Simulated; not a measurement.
Crystal: Si.

```
Si
1.0
    -2.37137    2.37137    1.32927
     2.37137   -2.37137    1.32927
     2.37137    2.37137   -1.32927
Si
2
Cartesian
  0.0000 0.0000 1.3293
  2.3714 0.0000 0.6646
```

This isn't the form of Si at room conditions, which is diamond.

Base run:

| Property | Result |
| --- | --- |
| Program | unnamed code |
| Functional | PBE0 |
| Potentials or basis | built-in PAW |
| Cutoff | 420 eV (not typed: the program's choice for these potentials) |
| k mesh | 8 × 8 × 8 |
| Occupations | fermi-dirac, width 0.05 eV |
| Spin | no spin polarisation |

Its results: band gap on the k mesh none (metal or under the smearing width); pressure 1.0 GPa.

Task: The run is repeated on the same cell with these changes: functional from PBE0 to HSE06. What comes out?

Result: Band gap on the k mesh none (metal or under the smearing width); pressure 1.5 GPa.

Caveats: the PAW data sets come from PBE, with cores solved anew for the run's functional, which leaves a small shift of forces and pressure; the thresholds are loose for stress.

Wall times with 2 atoms in the input: HSE06 band structure, 43 s; PBE0 single point, 87 s. They ran on one NVIDIA H100 GPU, with 2 threads of AMD EPYC 7R13 (Zen 3). This isn't a like-for-like benchmark. The hosts were shared with other jobs. The program was a development build.
